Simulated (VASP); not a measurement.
**Cu3Pd under changes of volume**

One of the cells (11.803 Å³/atom); the others are scaled copies at fixed shape and fractional positions:

```xyz
4
Lattice="3.6142 0.0000 0.0000 0.0000 3.6142 0.0000 0.0000 0.0000 3.6142" Properties=species:S:1:pos:R:3 pbc="T T T"
Pd    0.0000    0.0000    0.0000
Cu    1.8071    1.8071    0.0000
Cu    1.8071    0.0000    1.8071
Cu    0.0000    1.8071    1.8071
```

```yaml
Program: VASP 6.6.1
Functional: LDA
Potentials_or_basis: VASP PAW LDA potentials, release 64 (Pd, Cu)
Cutoff: 520 eV
k_mesh: 6 × 6 × 6
Occupations: fermi-dirac, width 0.05 eV
Spin: no spin polarisation
```

```tsv
volume (Å³/atom)	energy over the lowest point (meV/atom)	pressure (GPa)
11.331	13.17	8.9
11.567	?	?
11.803	0.00	0.2
12.039	2.48	-3.6
12.275	10.11	-6.9
```

Problem. What does the run at 11.567 Å³/atom give?

Solution. Energy over the lowest point 3.31 meV/atom; pressure 4.3 GPa.

Worked out: A Birch-Murnaghan fit of order 2 (a polynomial in V^(-2/3)) to the other rows has its minimum at 11.82 Å³/atom with B0 = V·E''(V) = 196 GPa. It gives 3.39 meV/atom at 11.567 Å³/atom, against the run's 3.31, and -dE/dV = 4.4 GPa, against 4.3.

Energies are extrapolated to zero smearing.

Time and hardware: 5 timed runs behind this (LDA equation of state; inputs of 4 atoms) took 13 to 16 s of wall time each (median 14 s), on 2 MPI ranks of AMD EPYC 7R13 (Zen 3). Launch command: `mpirun -np 2 vasp_std > vasp.out`. The hosts were shared, so the times are rough.
